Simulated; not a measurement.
## Where the states of RbBiS$_{2}$ lie

```cif
data_structure
_symmetry_space_group_name_H-M 'R-3m:H'
_symmetry_Int_Tables_number 166
_cell_length_a 4.1555
_cell_length_b 4.1555
_cell_length_c 23.1416
_cell_angle_alpha 90.000
_cell_angle_beta 90.000
_cell_angle_gamma 120.000
_cell_volume 346.07
loop_
_atom_site_label
_atom_site_type_symbol
_atom_site_symmetry_multiplicity
_atom_site_Wyckoff_symbol
_atom_site_fract_x
_atom_site_fract_y
_atom_site_fract_z
_atom_site_occupancy
Rb1 Rb 3 b 0.66667 0.33333 0.83333 1
Bi1 Bi 3 a 0.00000 0.00000 0.00000 1
S1 S 6 c 0.00000 0.00000 0.73385 1
```

The runs use the primitive cell with vectors (2.078, 1.200, 7.714), (-2.078, 1.200, 7.714), (0.000, -2.399, 7.714) Å, to which the k mesh refers.

Structure from Materials Project entry mp-30041 (possibly hypothetical), not relaxed further.

No spin–orbit coupling, which matters for the heavy atoms here.

Theory: DFT, PBEsol, all-electron LAPW, scalar-relativistic.

Numerical set-up: a Γ-centred 8×8×8 k mesh, Fermi–Dirac smearing of 0.03 eV, basis error target 1 meV/atom, no spin polarisation.

States per eV and cell, averaged over 0.4 eV, from -9.7 to 5.7 eV, with energies (bin centres) from the valence-band top; empty bins are left out. The partial columns, the largest 4 alone, are projections on Löwdin-orthogonalised atomic shells (those that the program's projection atoms carry: the occupied ones and, for some elements, an empty d or f shell; other empty shells have no column), summed over atoms of an element. Weights on diffuse s and p shells depend on that basis and aren't pure angular character.

| E (eV) | total | S 3p | Bi 6p | Rb 4p | Bi 6s |
| --- | --- | --- | --- | --- | --- |
| -9.6 | 2.24 | 0.08 | 0.02 | 1.31 | 0.47 |
| -9.2 | 1.63 | 0.12 | 0.02 | 0.17 | 0.83 |
| -8.8 | 0.92 | 0.07 | 0.02 | 0.05 | 0.47 |
| -8.4 | 0.72 | 0.06 | 0.01 | 0.03 | 0.36 |
| -8.0 | 0.64 | 0.05 | 0.01 | 0.02 | 0.30 |
| -7.6 | 0.19 | 0.01 | 0.00 | 0.01 | 0.09 |
| -4.0 | 0.10 | 0.05 | 0.04 | 0.00 | 0.00 |
| -3.6 | 2.46 | 1.41 | 0.92 | 0.02 | 0.00 |
| -3.2 | 1.86 | 1.12 | 0.63 | 0.02 | 0.00 |
| -2.8 | 2.68 | 1.68 | 0.87 | 0.01 | 0.01 |
| -2.4 | 3.62 | 2.37 | 1.08 | 0.02 | 0.01 |
| -2.0 | 2.43 | 1.68 | 0.63 | 0.01 | 0.01 |
| -1.6 | 1.36 | 0.99 | 0.29 | 0.00 | 0.00 |
| -1.2 | 2.93 | 2.58 | 0.13 | 0.02 | 0.01 |
| -0.8 | 7.64 | 7.29 | 0.04 | 0.05 | 0.03 |
| -0.4 | 1.91 | 1.59 | 0.01 | 0.01 | 0.21 |
| 0.0 | 3.02 | 2.56 | 0.01 | 0.01 | 0.34 |
| 1.6 | 0.11 | 0.01 | 0.07 | 0.00 | 0.00 |
| 2.0 | 0.36 | 0.06 | 0.23 | 0.00 | 0.00 |
| 2.4 | 0.82 | 0.16 | 0.49 | 0.00 | 0.00 |
| 2.8 | 2.28 | 0.54 | 1.30 | 0.01 | 0.00 |
| 3.2 | 2.24 | 0.58 | 1.31 | 0.01 | 0.00 |
| 3.6 | 2.92 | 0.83 | 1.62 | 0.01 | 0.00 |
| 4.0 | 4.45 | 1.24 | 2.11 | 0.01 | 0.00 |
| 4.4 | 3.83 | 0.86 | 1.12 | 0.01 | 0.01 |
| 4.8 | 2.13 | 0.17 | 0.17 | 0.00 | 0.01 |
| 5.2 | 0.86 | 0.03 | 0.02 | 0.00 | 0.00 |
| 5.6 | 1.56 | 0.05 | 0.03 | 0.00 | 0.00 |

Problem. Which of the resolved shells contributes most in the top eV of the valence band?

Solution. S 3p, with 91 % of all states there; Bi 6s follows with 5 %.

Timing: the run behind this (4 atoms in its input) took 49 s on one thread of Intel Xeon 6975P-C (Granite Rapids). The command was `dft run input.yaml --threads 1 --pin off --max-ram 4096MiB --backend cpu --events-out ev --progress --plain --runs-dir out`. The host was shared, so the time is rough. The program was a development build.
